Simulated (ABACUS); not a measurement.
Here is an ABACUS 3.10.1 calculation.

The input INPUT:

```
INPUT_PARAMETERS
suffix              TiPt
calculation         scf
basis_type          pw
pseudo_dir          ./
symmetry            1
dft_functional      pbe
ecutwfc             84
pseudo_rcut         10
nspin               1
nbands              19
ks_solver           dav
smearing_method     fd
smearing_sigma      0.00367493
scf_thr             1e-08
scf_nmax            100
mixing_type         broyden
mixing_beta         0.7
cal_force           1
cal_stress          1
kpar                4
```

Contents of STRU:

```
ATOMIC_SPECIES
Pt 195.0840 Pt.upf
Ti 47.8670 Ti.upf

LATTICE_CONSTANT
1.8897261246

LATTICE_VECTORS
3.1920000000 0.0000000000 0.0000000000
0.0000000000 3.1920000000 0.0000000000
0.0000000000 0.0000000000 3.1920000000

ATOMIC_POSITIONS
Direct

Pt
0.0
1
0.0000000000 0.0000000000 0.0000000000 1 1 1

Ti
0.0
1
0.5000000000 0.5000000000 0.5000000000 1 1 1
```

File KPT:

```
K_POINTS
0
Gamma
8 8 8 0 0 0
```

Potentials or basis: PseudoDojo NC SR 0.4.1 PBE standard, plane waves.

Command:

```console
$ OMP_NUM_THREADS=1 mpirun -np 4 abacus > log
```

(1) What does it give for the pressure?

(2) What does it give for the band gap on the k mesh?

## Answers

(1) -2.0 GPa.

(2) none (metal or under the smearing width).

Timing: the PBE single point behind this (2 atoms in its input) took 9.9 s on 4 MPI ranks of Intel Xeon Platinum 8488C (Sapphire Rapids). The host was shared, so the time is rough.
